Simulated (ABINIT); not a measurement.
Runs of ABINIT 10.8.3 (patched build) on HfS2. Symmetry: P-3m1, No. 164, trigonal system. Conventional cell: a = 3.640 Å, b = 3.640 Å, c = 6.056 Å, α = 90.00°, β = 90.00°, γ = 120.00°. Hf (site symmetry -3m) has 6 S at 2.54 Å as nearest neighbours. S (site symmetry 3m) has 3 Hf at 2.54 Å as nearest neighbours. The cell is a database's computed one.

```tsv
level	gap on the mesh (eV)	pressure (GPa)	largest force (eV/Å)
WC	1.14	-1.5	0.04
PBE	1.22	1.5	(c)
BLYP	1.25	(b)	0.38
revPBE	1.27	3.2	0.23
LDA	1.06	-4.1	0.23
PBEsol	1.13	-1.7	0.05
PW91	1.21	1.3	0.14
RPBE	(a)	3.7	0.27
AM05	1.15	-1.5	0.13
```

Alike in all rows: task single point; potentials or basis JTH PAW PBE v2.0; no spin polarisation; cell as given; k mesh 8 × 8 × 5; cutoff (eV) 653; smearing fermi-dirac 0.05 eV.

Fill in the values left out.

(a) 1.29; (b) 5.3; (c) 0.16.

Caveats: spin-orbit coupling is left out, which moves the levels of the heavy elements; an odd mesh through Γ misses points on the zone boundary, where band edges often lie; the PAW data sets were made with another functional, which shifts forces and pressure a little (some runs); this functional lacks dispersion, which binds the layers, so the pressure and a relaxed spacing across them are unreliable (some runs).

A k mesh can miss the band edges, and the runs leave out spin-orbit coupling on Hf.

Run times: 9 timed runs behind this (inputs of 3 atoms) needed 55 to 64 s of wall time each (median 57 s), on one thread of Arm Neoverse V2. Among them: LDA single point, 55 s; BLYP single point, 56 s; revPBE single point, 57 s; WC single point, 58 s; PW91 single point, 61 s; PBEsol single point, 64 s. Launch command: `abinit run.abi > log 2>&1`. Each time covers all that its run computed. The hosts were shared, so the times are rough.
